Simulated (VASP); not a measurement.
# Ion-clamped dielectric tensor: loose threshold for a response

Each of these inputs has this fault, where another one for the same material works. The last column compares the two results.

| Material | Functional | What happens |
|---|---|---|
| MgO, Fm-3m (no. 225) | LDA | Born charges off by up to 0.124 e; ion-clamped dielectric constant, mean 3.208 in place of 3.092 |
| PbTe, Fm-3m (no. 225) | PBEsol | Born charges off by up to 0.045 e; high-frequency dielectric tensor off by up to 1.2 % of the largest value |
| GaAs, F-43m (no. 216) | PBEsol | Born charges off by up to 0.147 e; ion-clamped dielectric constant, mean 43.64 in place of 42.85 |
| BN, F-43m (no. 216) | PBEsol | Born charges off by up to 0.287 e; ion-clamped dielectric constant, mean 4.76 in place of 4.631 |
| GaN, F-43m (no. 216) | LDA | Born charges off by up to 0.255 e; high-frequency dielectric tensor off by up to 2.2 % of the largest value |
| GaP, F-43m (no. 216) | PBEsol | Born charges off by up to 0.028 e |
| CdTe, F-43m (no. 216) | PBEsol | little changes: ion-clamped dielectric constant, mean within 1 %; Born charges within 0.02 e |
| RuS₂, Pa-3 (no. 205) | PBEsol | little changes: ion-clamped dielectric constant, mean within 1 %; Born charges within 0.02 e |

The input for MgO that works:

INCAR:
```
SYSTEM = MgO
PREC     = Accurate       ! precision mode
ENCUT    = 520            ! plane-wave cutoff, eV
EDIFF    = 1E-8           ! SCF threshold, eV
ISMEAR   = 0              ! smearing method
SIGMA    = 0.02           ! smearing width, eV
LREAL    = .False.        ! projectors in reciprocal space
LASPH    = .True.         ! aspherical terms in the spheres
ALGO     = Normal         ! electronic algorithm
NELM     = 120            ! most SCF steps
LWAVE    = .False.        ! write WAVECAR
LCHARG   = .False.        ! write CHGCAR
GGA      = CA             ! functional
LEPSILON = .True.         ! dielectric tensor by DFPT
KPAR     = 2             
```

KPOINTS:
```
Automatic mesh
0
Gamma
  10 10 10
  0 0 0
```

POSCAR:
```
MgO
1.0
    0.0000000000      2.0719143839      2.0719143839
    2.0719143839      0.0000000000      2.0719143839
    2.0719143839      2.0719143839      0.0000000000
Mg O
1 1
Direct
    0.0000000000      0.0000000000      0.0000000000
    0.5000000000      0.5000000000      0.5000000000
```

Commands:
```
cat potpaw_LDA.64/Mg/POTCAR potpaw_LDA.64/O/POTCAR > POTCAR
mpirun -np 2 vasp_std > vasp.out
```

Changes against the working input:
```
- EDIFF = 1e-08
+ EDIFF = 0.01
```

The working inputs serve as the yardstick here. Their own meshes and cutoffs needn't be converged.

Run times: 24 timed runs behind this (inputs of 2 to 12 atoms) needed 16 s to 2.5 h of wall time each (median 94 s), on 2 to 4 MPI ranks of various AMD EPYC and Intel Xeon processors. Among them: LDA relaxation (2 runs, 2 atoms), 13 to 45 min each on 2 MPI ranks; PBEsol relaxation (6 runs, 2 to 12 atoms), 7.1 min to 2.5 h each on 2 to 4 MPI ranks. This isn't a like-for-like benchmark. The hosts were shared with other jobs.
